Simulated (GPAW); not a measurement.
MnPt3:

```
Pt Mn
1.0
     3.90000    0.00000    0.00000
     0.00000    3.90000    0.00000
     0.00000    0.00000    3.90000
Pt Mn
3 1
Direct
  0.50000 0.50000 0.00000
  0.50000 0.00000 0.50000
  0.00000 0.50000 0.50000
  0.00000 0.00000 0.00000
```

* Program: GPAW 26.7.0
* Task: relaxation of cell and atoms
* Functional: PBEsol
* Dispersion: D3(BJ)+ATM
* Potentials or basis: PAW data sets generated in the run's folder for this functional
* Cutoff: 600 eV
* Basis: pw
* k mesh: 5 × 5 × 5
* Occupations: fermi-dirac, width 0.05 eV
* Spin: collinear spin, ferromagnetic start
* Starting moments: [0.0, 0.0, 0.0, 4.0] μB

At the start: pressure -9.3 GPa; volume 14.83 Å³/atom.

**Question.** Where does the relaxation end?

**Answer.** Over 4 steps the energy falls by 18.0 meV/atom and the volume is 14.25 Å³/atom (-3.9 %); space group Pm-3m (No. 221, to 0.05 Å); moment 4.03 μB per cell.

Step by step:
```
step  energy change (eV)  largest force (eV/Å)  pressure (GPa)  volume (Å³)
   1              0.0000                0.0000           -9.31        59.32
   2             -0.0286                0.0000           -7.38        58.77
   3             -0.0718                0.0000            0.73        56.83
   4             -0.0720                0.0000           -0.05        56.99
```

Final structure:
```
Pt Mn
1.0
     3.84837    0.00000    0.00000
     0.00000    3.84837    0.00000
     0.00000    0.00000    3.84837
Pt Mn
3 1
Direct
  0.50000 0.50000 0.00000
  0.50000 0.00000 0.50000
  0.00000 0.50000 0.50000
  0.00000 0.00000 0.00000
```

Caveat: each step starts from the last one's moments, so a moment once lost doesn't come back; the real-space grid changes only in steps as the cell moves; pairwise dispersion overbinds metals, which lowers pressure and volume.

Run time: the GPAW run behind this (4 atoms in its input) took 3.6 min of wall time on one thread of Intel Xeon Platinum 8488C (Sapphire Rapids). The host was shared with other jobs.
